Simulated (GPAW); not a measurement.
Crystal: ZnS (Wurtzite-2H).

```
Zn S
1.0
     3.81100    0.00000    0.00000
    -1.90550    3.30042    0.00000
     0.00000    0.00000    6.23400
Zn S
2 2
Direct
  0.66667 0.33333 0.50000
  0.33333 0.66667 0.00000
  0.66667 0.33333 0.88500
  0.33333 0.66667 0.38500
```

- Program: GPAW 26.7.0
- Task: relaxation of cell and atoms
- Functional: r2SCAN
- Potentials or basis: GPAW PAW data sets (gpaw-data 1.2.1)
- Cutoff: 600 eV
- Basis: pw
- k mesh: 6 × 6 × 3
- Occupations: fermi-dirac, width 0.05 eV
- Spin: no spin polarisation

At the start: pressure -0.3 GPa; volume 19.60 Å³/atom.

Q: How do energy, volume and symmetry change on relaxing?

A: Over 10 steps the energy falls by 5.4 meV/atom and the volume is 19.45 Å³/atom (-0.8 %); space group P6_3mc (No. 186, to 0.05 Å).

The path:
```csv
step,energy change (eV),largest force (eV/Å),pressure (GPa),volume (Å³)
1,0.0000,0.3127,-0.34,78.41
2,-0.0057,0.2722,-0.35,78.38
3,-0.0199,0.0582,-0.21,78.11
4,-0.0207,0.0166,-0.24,78.13
5,-0.0209,0.0114,-0.21,78.11
6,-0.0215,0.0111,0.08,77.81
7,-0.0216,0.0034,0.15,77.74
8,-0.0217,0.0048,0.16,77.73
9,-0.0217,0.0087,0.14,77.75
10,-0.0218,0.0102,0.07,77.81
```

Final structure:
```yaml
crystal:
  lattice:
    - [3.79749, 0.00000, 0.00000]
    - [-1.89875, 3.28873, 0.00000]
    - [0.00000, 0.00000, 6.23026]
  atoms:
    - { symbol: Zn, position: [0.66667, 0.33333, 0.50527] }
    - { symbol: Zn, position: [0.33333, 0.66667, 0.00527] }
    - { symbol: S, position: [0.66667, 0.33333, 0.87977] }
    - { symbol: S, position: [0.33333, 0.66667, 0.37976] }
```

Caveat: the real-space grid changes only in steps as the cell moves; the PAW data sets were made with another functional, which shifts forces and pressure a little.

Time and hardware: the r2SCAN cell relaxation behind this (4 atoms in its input) took 23 min of wall time on one thread of Arm Neoverse V1. The host was shared with other jobs.
